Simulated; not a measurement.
A first try at a convergence test of the plane-wave cutoff of N, space group P6_3/mmc, using the program through its Python package.

`n.py`
```python
import dft
from tabulate import tabulate

params = {
    "kmesh": (7, 7, 6),
    "filling": "fixed",
    "functional": "PBEsol",
}

lattice = dft.Lattice.of(
    (2.519474, 0.0, 0.0),
    (-1.259737, 2.181928, 0.0),
    (0.0, 0.0, 2.446002),
)
sites = [
    ("N", (2 / 3, 1 / 3, 0.25)),
    ("N", (1 / 3, 2 / 3, 0.75)),
]
xtal = dft.Crystal(lattice=lattice)
for symbol, position in sites:
    xtal = xtal.atom(symbol, position)

model = (
    xtal.calculation()
    .kpoints(*params["kmesh"])
    .occupations(params["filling"])
    .functional(params["functional"])
)

rows = []
for value in [300, 400, 500, 600]:
    summary = model.basis(value).run(threads=1).report
    rows.append((value, summary["free_energy_ev"] / len(summary["lattice"]["sites"]), summary["n_iterations"], summary["n_pw"]))

print(tabulate(rows, headers=["cutoff (eV)", "F/atom (eV)", "iterations", "plane waves"], floatfmt=".4f", tablefmt="simple"))

for row in rows[:-1]:
    shift = 1000 * (row[1] - rows[-1][1])
    print(f"{row[0]}: {shift:+.2f} meV/atom" + ("  (within 1 meV)" if abs(shift) < 1 else ""))
```

Running `python n.py` prints:
```text
DeckWarning: basis.ecutwfc = 300 eV is below the records' recommended 420 eV, and the density's cutoff is lower with it unless basis.ecutrho_ratio is high enough to keep the records' density cutoff: compare with a run at a higher cutoff
RunWarning: iter 1: σ=0 fill of 5 bands saw a band overlap (occupied 11.3074 eV > unoccupied 6.8105 eV) — on an unconverged iterate often a transient of an unconverged empty band; one that stands at the close is told there (band_overlap_at_count); if the run fails to converge, the spectrum is likely genuinely metallic at σ=0 — use a smearing of finite width or the tetrahedron method (which not every kind of run takes: see the entry of scf.occupations.method in the input reference), with at [...]
RunWarning: a fill by count may have filled part of one level: at k-index 27 the highest filled band, 8.071135 eV, and the lowest empty band, 8.071135 eV, stand 0.000e0 eV apart, within the solve's uncertainty, 3.162e-4 eV. If they are one level, whatever splits it, however little, can move the result. A smearing (`scf.occupations.method` with a `width`) well over the split that the run's distortions make, where the deck can take one, can fill the level evenly. On an open shell (a free atom, a [...]
RunWarning: the bands overlap at the fill by count (5 filled at each k-point of a channel): the highest filled level, 11.175057 eV at k-index 28, stands 4.4453 eV over the lowest empty one, 6.729764 eV at k-index 31, so that a fill of the lowest levels lies lower and no gap is reported. A metal, or a carrier in a host's bands, wants a smearing of finite width or the tetrahedron method (`scf.occupations.method`). A defect's level that its images broaden is meant whole, and this fill is then the [...]
DeckWarning: basis.ecutwfc = 400 eV is below the records' recommended 420 eV, and the density's cutoff is lower with it unless basis.ecutrho_ratio is high enough to keep the records' density cutoff: compare with a run at a higher cutoff
  cutoff (eV)    F/atom (eV)    iterations    plane waves
-------------  -------------  ------------  -------------
          300      -374.5232             6            151
          400      -374.7864             6            229
          500      -374.7957             6            339
          600      -374.7959             6            405
300: +272.67 meV/atom
400: +9.48 meV/atom
500: +0.18 meV/atom  (within 1 meV)
```
(Warnings from the package without file and line, shortened, repeats left out.)

The script ran to its end, but the result can't be trusted. Why?

The fault: fixed occupations, though the bands overlap at this level of theory. The change:

Script `n.py`:
```python
import dft
from tabulate import tabulate

params = {
    "kmesh": (7, 7, 6),
    "filling": "fermi_dirac",
    "width_ev": 0.05,
    "functional": "PBEsol",
}

lattice = dft.Lattice.of(
    (2.519474, 0.0, 0.0),
    (-1.259737, 2.181928, 0.0),
    (0.0, 0.0, 2.446002),
)
sites = [
    ("N", (2 / 3, 1 / 3, 0.25)),
    ("N", (1 / 3, 2 / 3, 0.75)),
]
xtal = dft.Crystal(lattice=lattice)
for symbol, position in sites:
    xtal = xtal.atom(symbol, position)

model = (
    xtal.calculation()
    .kpoints(*params["kmesh"])
    .occupations(params["filling"], width=params["width_ev"])
    .functional(params["functional"])
)

rows = []
for value in [300, 400, 500, 600]:
    summary = model.basis(value).run(threads=1).report
    rows.append((value, summary["free_energy_ev"] / len(summary["lattice"]["sites"]), summary["n_iterations"], summary["n_pw"]))

print(tabulate(rows, headers=["cutoff (eV)", "F/atom (eV)", "iterations", "plane waves"], floatfmt=".4f", tablefmt="simple"))

for row in rows[:-1]:
    shift = 1000 * (row[1] - rows[-1][1])
    print(f"{row[0]}: {shift:+.2f} meV/atom" + ("  (within 1 meV)" if abs(shift) < 1 else ""))
```

The mended script runs so:

```console
$ python n.py
DeckWarning: basis.ecutwfc = 300 eV is below the records' recommended 420 eV, and the density's cutoff is lower with it unless basis.ecutrho_ratio is high enough to keep the records' density cutoff: compare with a run at a higher cutoff
DeckWarning: basis.ecutwfc = 400 eV is below the records' recommended 420 eV, and the density's cutoff is lower with it unless basis.ecutrho_ratio is high enough to keep the records' density cutoff: compare with a run at a higher cutoff
  cutoff (eV)    F/atom (eV)    iterations    plane waves
-------------  -------------  ------------  -------------
          300      -374.8218             6            151
          400      -375.0890             6            229
          500      -375.0985             6            339
          600      -375.0987             6            405
300: +276.87 meV/atom
400: +9.70 meV/atom
500: +0.18 meV/atom  (within 1 meV)
```
(Warnings from the package without file and line.)

Notes:
- For a metal this k-point mesh is coarse: on a finer one energies can move by several to tens of meV an atom and pressures by half a GPa or more, differences at one mesh by less.
- No spin polarisation was allowed.
- This isn't the structure that N takes at ambient conditions.
- Shifts are counted from the last row, which is itself no proven limit.
- Hardware and time: 2.1 s on 1 thread of Arm Neoverse V1 (shared host), peak memory 0.3 GiB.

(Lines on the test bed's own set-up are left out of the output.)
